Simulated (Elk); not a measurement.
**NaCl under changes of volume**

One of the cells (21.813 Å³/atom); the others are scaled copies at fixed shape and fractional positions:

```
Cl Na
1.0
     0.00000    2.79406    2.79406
     2.79406    0.00000    2.79406
     2.79406    2.79406    0.00000
Cl Na
1 1
Cartesian
  2.7941 2.7941 2.7941
  0.0000 0.0000 0.0000
```

The cell is a database's computed one.

```yaml
Program: Elk 11.2.3 (patched build)
Functional: LDA
Potentials_or_basis: APW+lo converged
rgkmax: 10
k_mesh: 8 × 8 × 8
Occupations: fermi-dirac, width 0.05 eV
Spin: no spin polarisation
```

```csv
volume (Å³/atom),energy over the lowest point (meV/atom),gap on the mesh (eV)
20.504,0.00,5.05
20.940,1.32,4.96
21.376,4.24,4.88
21.813,?,?
22.249,14.17,4.72
22.685,20.87,4.65
23.121,28.55,4.58
```

What does the run at 21.813 Å³/atom give?

Energy over the lowest point 8.58 meV/atom; gap on the mesh 4.80 eV.

Worked out: A Birch-Murnaghan fit of order 3 (a polynomial in V^(-2/3)) to the other rows has its minimum at 20.40 Å³/atom, just outside them, with B0 = V·E''(V) = 32 GPa and B' = 4.7. It gives 8.58 meV/atom at 21.813 Å³/atom, against the run's 8.58. A straight line through the other rows of the gap, of slope -3.91 eV per unit of ln V (its deformation potential), gives 4.80 eV, against the run's 4.80.

Energies are extrapolated to zero smearing.

Cost: 7 timed runs behind this (LDA equation of state; inputs of 2 atoms) took 41 to 48 s of wall time each (median 46 s), on 2 threads of Arm Neoverse V1. Launch command: `OMP_NUM_THREADS=2 elk`. The hosts were shared with other jobs, which can slow a run.
